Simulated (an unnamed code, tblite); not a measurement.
## A script for MgTe (GFN1-xTB)

These are simulated results from tblite 0.8.0, not measurements. The cell began as a database structure and was relaxed with r2SCAN in plane waves (unnamed code). All runs are without spin polarisation.

The symmetry is Fm-3m (No. 225, cubic); conventional cell a = 5.951 Å, 26.34 Å³ an atom. Around Mg lie 6 Te at 2.98 Å; around Te lie 6 Mg at 2.98 Å.

tblite solves periodic systems at the zone centre alone, so the script builds a cluster of 2×2×2 conventional cells (64 atoms), which folds in a coarse mesh of k points.

run.py reads:

```python
import json
from ase import Atoms
from ase.build import make_supercell
from ase.units import Bohr, GPa, Hartree
from tblite.interface import Calculator

atoms = Atoms(['Mg', 'Te'],
              cell=[[-0.0, 2.975414, 2.975414], [2.975414, -0.0, 2.975414], [2.975414, 2.975414, 0.0]],
              scaled_positions=[[-0.0, 0.0, 0.0], [0.5, 0.5, 0.5]],
              pbc=True)
cluster = make_supercell(atoms, [[-2, 2, 2], [2, -2, 2], [2, 2, -2]])
calc = Calculator('GFN1-xTB', cluster.numbers, cluster.positions / Bohr, lattice=cluster.cell[:] / Bohr, periodic=cluster.pbc)
calc.set('temperature', 0.02 / Hartree)
calc.set('max-iter', 150)
res = calc.singlepoint()
levels = res.get('orbital-energies') * Hartree
nv = round(res.get('orbital-occupations').sum() / 2)
cells = len(cluster) // len(atoms)
out = {'energy_per_cell': res.get('energy') * Hartree / cells, 'homo': levels[nv - 1], 'lumo': levels[nv],
       'stress': (-res.get('virial') * Hartree / cluster.get_volume() / GPa).tolist(), 'charges': res.get('charges')[:len(atoms)].tolist(), 'electrons': 2 * nv / cells}
json.dump(out, open('results.json', 'w'))
for key, value in out.items():
    print(key, value)
```

Command: `python run.py`.

The log:

```
------------------------------------------------------------
  cycle        total energy    energy error   density error
------------------------------------------------------------
      1     -147.7330028131  -1.4728258E+02   7.6916656E-01
      2     -148.8801020894  -1.1470993E+00   2.8089720E-01
      3     -149.0549578525  -1.7485576E-01   1.8736552E-01
      4     -149.0678485578  -1.2890705E-02   3.3935582E-02
      5     -149.0754365787  -7.5880209E-03   2.0304865E-03
      6     -149.0753720632   6.4515523E-05   2.4225409E-03
      7     -149.0754470691  -7.5005926E-05   1.7950575E-03
      8     -149.0754669750  -1.9905864E-05   1.8458052E-04
      9     -149.0754671556  -1.8062218E-07   9.5991783E-05
     10     -149.0754672091  -5.3511087E-08   1.9901459E-05
------------------------------------------------------------

energy_per_cell -126.7671901559385
homo -9.139110256421713
lumo -9.051150186146598
stress [[-8.994361308144347, 8.524108971152189e-13, -1.326659583953805e-13], [8.524046549621903e-13, -8.99436130814453, 4.91419858662982e-13], [-1.3267753184336952e-13, 4.914145442754793e-13, -8.994361308144496]]
charges [0.1728673587323779, -0.17282773120664394]
electrons 8.0
```

The cycle table is in hartree for the whole cluster, and the lines after it are in eV (the energy for one cell). The printed stress is in GPa and positive in compression, and the pressure is its mean diagonal.

GFN1-xTB gives a gap of 0.09 eV. On the same cell, plane-wave PBE (unnamed code, 8×8×8 k points and the special points) gives a gap of 0.45 eV and r2SCAN a gap of 1.00 eV; on shared hosts these took about 1.8 and 5.2 core-seconds on the 2-atom cell. Spin-orbit coupling, left out in all these runs, can cut or reorder the gap by tenths of an eV, up to about 1 eV with Pb or Bi.

The same script was run on cells scaled at fixed shape and fractional coordinates:

| volume (Å³/atom) | energy (meV/atom) | pressure (GPa, positive in compression) | gap (eV) |
| --- | --- | --- | --- |
| 23.18 | -131.3 | -3.71 | 0.20 |
| 24.76 | -78.8 | -6.83 | 0.14 |
| 26.34 | 0.0 | -8.99 | 0.09 |
| 27.92 | 96.3 | -10.45 | 0.05 |
| 29.50 | 204.1 | -11.34 | 0.01 |

The minimum lies beyond the smallest of these volumes.

xTB was fitted mostly to molecules, and a small cluster samples few k points, so gaps, pressures and kinks along a curve can be far from a solid's.

No spin-orbit coupling is included; it can move band edges with weight on the heavy atoms by tenths of an eV.
